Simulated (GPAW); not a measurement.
The system is CdTe.

```
Te Cd
1.0
     0.00000    3.20500    3.20500
     3.20500    0.00000    3.20500
     3.20500    3.20500    0.00000
Te Cd
1 1
Direct
  0.75000 0.75000 0.75000
  0.00000 0.00000 0.00000
```

- Program: GPAW 26.7.0
- Task: relaxation of cell and atoms
- Functional: PBEsol
- Potentials or basis: PAW data sets generated in the run's folder for this functional
- Cutoff: 600 eV
- Basis: pw
- k mesh: 7 × 7 × 7
- Occupations: fermi-dirac, width 0.05 eV
- Spin: no spin polarisation

At the start: pressure 1.3 GPa; volume 32.92 Å³/atom.

Where does the relaxation end?

Over 3 steps the energy falls by 3.6 meV/atom and the volume is 33.83 Å³/atom (+2.8 %); space group F-43m (No. 216, to 0.05 Å).

Step by step:
```csv
step,energy change (eV),largest force (eV/Å),pressure (GPa),volume (Å³)
1,0.0000,0.0000,1.26,65.84
2,-0.0026,0.0000,1.00,66.21
3,-0.0073,0.0000,0.04,67.66
```

Final structure:
```cif
data_structure
_symmetry_space_group_name_H-M 'P 1'
_symmetry_Int_Tables_number 1
_cell_length_a 4.5737
_cell_length_b 4.5737
_cell_length_c 4.5737
_cell_angle_alpha 60.000
_cell_angle_beta 60.000
_cell_angle_gamma 60.000
_cell_volume 67.66
loop_
_atom_site_label
_atom_site_type_symbol
_atom_site_fract_x
_atom_site_fract_y
_atom_site_fract_z
_atom_site_occupancy
Te1 Te 0.75000 0.75000 0.75000 1
Cd1 Cd 0.00000 0.00000 0.00000 1
```

Caveat: the real-space grid changes only in steps as the cell moves.

The PBEsol cell relaxation behind this (2 atoms in its input) took 42 s of wall time on one thread of Arm Neoverse V2. The host was shared with other jobs.
